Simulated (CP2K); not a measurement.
Runs of CP2K 2026.2 on PIr2. Symmetry: Fm-3m, No. 225, cubic system. The conventional cell has a = 5.535 Å, b = 5.535 Å, c = 5.535 Å, α = 90.00°, β = 90.00°, γ = 90.00°. Ir (site symmetry -43m) is surrounded by 4 P at 2.40 Å. P (site symmetry m-3m) is surrounded by 8 Ir at 2.40 Å. 

```csv
level,gap on the mesh (eV),pressure (GPa),relaxed volume (Å³/atom)
revPBE,none,0.0,(a)
PBE,none,0.0,14.50
PBEsol,none,0.0,14.16
LDA,none,0.0,14.04
```

Alike in all rows: task relaxation of cell and atoms; potentials or basis POTENTIAL_UZH Ir GTH-PBE-q17, P GTH-PBE-q5; TZVP-MOLOPT-PBE-GTH basis; no spin polarisation; cell relaxed; k mesh 6 × 6 × 6; smearing fermi-dirac 0.05 eV.

Problem. Estimate the missing entries.

Solution. (a) 14.60.

Caveats: the basis of atomic orbitals isn't converged, which shifts pressures, moduli and gaps; the potentials were made for another functional, which shifts forces and pressure (some runs); the run breaks the cell's symmetry a little (some runs).

A k mesh can miss the band edges, and the runs leave out spin-orbit coupling on Ir.

A gap of «none» marks a metal or a gap under the smearing width.

Wall-clock times with 3 atoms in the input: PBEsol cell relaxation, 3.2 min; LDA cell relaxation, 4.1 min; revPBE cell relaxation, 4.7 min; PBE cell relaxation, 4.8 min. They ran on one thread of Arm Neoverse V2. The times give a sense of scale, and aren't a controlled comparison. The hosts were shared with other jobs, which can slow a run.
